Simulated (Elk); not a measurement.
# AgCl with the speed of light scaled

```yaml
crystal:
  lattice:
    - [0.00000, 2.73500, 2.73500]
    - [2.73500, 0.00000, 2.73500]
    - [2.73500, 2.73500, 0.00000]
  atoms:
    - { symbol: Ag, position: [0.00000, 0.00000, 0.00000] }
    - { symbol: Cl, position: [0.50000, 0.50000, 0.50000] }
```

The cell is entry 9008597 of the Crystallography Open Database, unrelaxed; the entry departs somewhat from later or room-temperature determinations.

Computed with Elk 11.2.3 (with local patches); functional PBEsol, with spin–orbit coupling. Settings: a Γ-centred 10×10×10 k mesh, Fermi–Dirac smearing of 0.054 eV, R·Kmax = 7.5, lmax = 8, sphere radii Ag 2.65, Cl 2.25 bohr, no spin polarisation. Methods: all-electron APW+lo with Dirac cores.

The Elk basis is close to the shipped one, so empty levels can be off by a tenth of an eV or more.

The speed of light is multiplied by the factor in the first column at a fixed cell: 100 is the non-relativistic limit, and factors under 1 make relativity stronger than in nature. Core levels are depths below the Fermi level (valence top where gapped).

```
c/c0  gap (eV)  Ag 3s (eV)  Ag 3p splitting (eV)  sphere electrons − Z, Ag
0.75      0.00       711.9                 58.76                    -1.095
   1      0.69       677.6                 30.92                    -1.098
 1.3         ?       661.3                 17.70                         ?
   3      1.40       643.3                  3.20                    -1.096
 100      1.49       639.3                  0.00                    -1.096
```

**Question.** Give the missing entry: row "1.3", column "gap (eV)".

**Answer.** 1.03.

**Question.** What belongs in the row "1.3", column "sphere electrons − Z, Ag"?

**Answer.** -1.097.

**Question.** How does the Ag 3p splitting scale with c?

**Answer.** From c/c0 = 0.75 to 3 it falls from 58.76 to 3.20 eV, a power of c^-2.10. First-order theory gives c^−2; the excess comes from higher orders in (Z/c)², which pull the p1/2 state in.

Time and hardware: 5 timed runs behind this (inputs of 2 atoms) took 90 s to 1.7 min of wall time each (median 96 s), on one thread of Arm Neoverse N1. Launch command: `OMP_NUM_THREADS=1 elk`. The hosts were shared, so the times are rough.
